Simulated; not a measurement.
**Levels at Γ against strain in SrC2**

```xyz
3
Lattice="-2.0572 2.0572 3.3830 2.0572 -2.0572 3.3830 2.0572 2.0572 -3.3830" Properties=species:S:1:pos:R:3 pbc="T T T"
Sr    0.0000    0.0000    0.0000
C     0.0000    0.0000    2.7876
C     0.0000    0.0000    3.9784
```

Atoms are numbered in the order listed.

The geometry is COD entry 1522125, unchecked; take it as a test cell.

Theory: DFT, PBEsol, all-electron LAPW, scalar-relativistic.

Settings: a Γ-centred 14×14×14 k mesh, Fermi–Dirac smearing of 0.03 eV, basis error target 0.5 meV/atom, no spin polarisation.

The cell is scaled evenly. Fractional coordinates are held (clamped ions).

The valence-band top of this crystal doesn't lie at Γ but 1.09 eV above the top filled level there.

Only quantities that a quadratic follows smoothly over the whole series are listed; rougher ones are left out.

```
ln(V/Vcell)  direct gap at Γ (eV)  smallest gap on mesh and path (eV)
    -0.0619                 4.965                               1.697
    -0.0202                 4.890                               1.771
    -0.0101                 4.871                               1.788
     0.0000                 4.852                               1.805
     0.0100                 4.833                               1.821
     0.0198                 4.815                               1.836
     0.0392                 4.777                               1.865
     0.0583                 4.740                               1.892
```

Q: Fit the series and give the slopes at zero strain.

A: Least-squares fits y = p0 + p1 x + p2 x² to the rows give direct gap at Γ (eV): p1 = -1.88, p2 = -0.84; smallest gap on mesh and path (eV): p1 = 1.62, p2 = -2. So dEg/dln V = -1.9 eV for the direct gap at Γ, which isn't the fundamental gap here: that one has dEg/dln V = 1.6 eV. Semilocal gaps are too small, but their slopes carry over better.

Q: One run, at ln(V/Vcell) = -0.0408, is withheld. Predict its row.

A: The fits give 4.927, 1.735; the run gave 4.927, 1.735.

Run times: 9 timed runs behind this (inputs of 3 atoms) needed 6.5 to 8.4 min of wall time each (median 7.6 min), on one thread of Arm Neoverse V1 or Arm Neoverse V2. Launch command: `dft run input.yaml --threads 1 --pin off --max-ram 4096MiB --backend cpu --events-out ev --progress --plain --runs-dir out`. The hosts were shared, and the program was a development build.
